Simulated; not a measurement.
## NaSi₂N₃: reading a single point

```xyz
12
Lattice="4.7961 2.7871 0.0000 4.7961 -2.7871 0.0000 0.0000 0.0000 -4.9420" Properties=species:S:1:pos:R:3 pbc="T T T"
Si    1.6403   -0.8473    0.0000
Si    7.9519    0.8473   -2.4710
Si    7.9519   -0.8473    0.0000
Si    1.6403    0.8473   -2.4710
N     2.1582   -0.8250   -3.0986
N     7.4339    0.8250   -0.6276
N     7.4339   -0.8250   -3.0986
N     2.1582    0.8250   -0.6276
N     4.7961   -1.7001   -2.5896
N     4.7961    1.7001   -0.1186
Na    4.7961   -0.8751   -0.1235
Na    4.7961    0.8751   -2.5945
```

Method: PBE, no spin polarisation; PAW, plane waves to 420 eV, 5×5×5 Γ-centred mesh, fermi-dirac occupations (width 0.1 eV), atoms fixed.

**Stress.** The pressure is 2.7 GPa (compression positive), so with the atoms held at these fractions the cell would first expand; the forces are large, so a full relaxation may end otherwise. The principal stresses -3.4, 2.8, 8.7 GPa differ, so its shape would change too.
**Forces.** The largest is on N5 (and as large on other atoms): 5.30 eV/Å, components (-2.88, 3.74, -2.41). It makes 174° with the line to a nearest neighbour, Si2 at 1.62 Å, pointing away from it.
**Formation energy.** -0.85 eV an atom against the elements' usual phases (free molecules for gases, crystals otherwise, with no correction for O₂ or N₂), so it is bound against them; other compounds may still compete. Relaxing would lower it.
**Band edges.** Within 0.7 eV of the edges, the states project mainly on N p (93 %) below the gap and on Si p (30 %), N s (27 %) and Na s (22 %) above it.
**Electronic structure.** The gap is 3.80 eV, direct at the points sampled.

Origin: a database entry at a rescaled volume. Caveats: forces this large suggest misplaced atoms in the database entry; atoms or cell far from equilibrium.

Time and hardware: the run behind this (12 atoms in its input) took 4.8 min (wall time) on one thread (processor not recorded). The program was a development build.
